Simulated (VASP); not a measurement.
A calculation with VASP 6.6.1 of YSb (native input, structure from a POSCAR):

The input INCAR:

```
SYSTEM = YSb
  ALGO = Fast
  EDIFF = 1E-6
  ENCUT = 520
  GGA = CA
  ISIF = 2
  ISMEAR = 0
  LASPH = .True.
  LCHARG = .False.
  LREAL = .False.
  LWAVE = .False.
  NBANDS = 15
  NELM = 100
  PREC = Accurate
  SIGMA = 0.1
```

File KPOINTS:

```
k-points
0
Gamma
  8 8 8
  0 0 0
```

POSCAR

```
YSb
1.0
    0.0000000000      3.0950000000      3.0950000000
    3.0950000000      0.0000000000      3.0950000000
    3.0950000000      3.0950000000      0.0000000000
Sb Y
1 1
Cartesian
    0.0000000000      0.0000000000      0.0000000000
    3.0950000000      3.0950000000      3.0950000000
```

Potentials or basis: VASP PAW LDA potentials, release 54 (Sb, Y_sv).

Launch:

```bash
$ cat potpaw_LDA.54/Sb/POTCAR potpaw_LDA.54/Y_sv/POTCAR > POTCAR
$ mpirun -np 1 vasp_std > vasp.out
```

Question: Write the same calculation in another form: ASE script, structure typed inline.

Answer: As run:

File run.py:

```python
from ase import Atoms
from ase.calculators.vasp import Vasp
from ase.dft.bandgap import bandgap

atoms = Atoms(
    ['Sb', 'Y'],
    cell=[[0.0, 3.095, 3.095], [3.095, 0.0, 3.095], [3.095, 3.095, 0.0]],
    scaled_positions=[[0.0, 0.0, 0.0], [0.5, 0.5, 0.5]],
    pbc=True,
)
calc = Vasp(
    directory='calc',
    xc='lda',
    pp='LDA',
    setups='recommended',
    pp_version='54',
    prec='Accurate',
    encut=520,
    ediff=1e-07,
    ismear=0,
    sigma=0.1,
    lreal=False,
    lasph=True,
    nelm=80,
    algo='Normal',
    isif=2,
    lwave=False,
    lcharg=True,
    lelf=True,
    lvhar=True,
    kpts=[8, 8, 8],
    gamma=True,
    nbands=15,
)
atoms.calc = calc

print('energy (eV):', atoms.get_potential_energy())
print('free energy (eV):', atoms.get_potential_energy(force_consistent=True))
print('forces (eV/A):')
print(atoms.get_forces())
print('stress (eV/A^3, Voigt):', atoms.get_stress())
print('Fermi level (eV):', calc.get_fermi_level())
gap, top, bottom = bandgap(calc)
print('band gap (eV):', gap, 'from (spin, k, band)', top, 'to', bottom)
```

Potentials or basis: VASP PAW LDA potentials, release 54 (Sb, Y_sv).

Run with:

```console
$ python run.py
```

Both were run:

|  | native input, structure from a POSCAR | ASE script, structure typed inline |
| --- | --- | --- |
| Pressure | -3.7 GPa | -3.7 GPa |
| Band gap on the k mesh | none (metal or under the smearing width) | none (metal or under the smearing width) |

Keys that steer only the numerical path or the files written may differ.

Timing: of two timed runs behind this (LDA single point; inputs of 2 atoms), the shorter took 74 s of wall time and the longer 94 s, on one MPI rank of Intel Xeon Platinum 8259CL (Skylake/Cascade Lake). The hosts were shared, so the times are rough.
